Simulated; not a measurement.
The system is CrB2.

```
Cr B
1.0
     2.97000    0.00000    0.00000
    -1.48500    2.57210    0.00000
     0.00000    0.00000    3.07000
Cr B
1 2
Direct
  0.00000 0.00000 0.00000
  0.66667 0.33333 0.50000
  0.33333 0.66667 0.50000
```

Base run:

| Item | Value |
| --- | --- |
| Program | unnamed code |
| Functional | PBEsol |
| Potentials or basis | all-electron LAPW, scalar-relativistic |
| Cutoff | 295 eV (chosen from the basis error) |
| Basis error allowed | 0.002 eV/atom |
| k mesh | 10 × 10 × 9 |
| Occupations | fermi-dirac, width 0.05 eV |
| Spin | collinear spin, ferromagnetic start |
| Starting moments | [3.0, 0.0, 0.0] μB |

Its results: pressure -11.4 GPa; net moment 1.15 μB per cell; site moments Cr +1.15; B -0.01 μB.

Q: The run is repeated on the same cell with these changes: potentials or basis from all-electron LAPW, scalar-relativistic to all-electron LAPW, non-relativistic. What comes out?

A: Pressure -10.1 GPa; net moment 1.18 μB per cell; site moments Cr +1.19; B -0.01 μB.

Caveats: a cell with one magnetic atom can't hold antiferromagnetic order, which such compounds often take.

Time and hardware: of two timed runs behind this (PBEsol band structure; inputs of 3 atoms), the shorter needed 3 s of wall time and the longer 3.1 s, on 4 threads of AMD EPYC 9R45 (Zen 5). The hosts were shared, and the program was a development build.
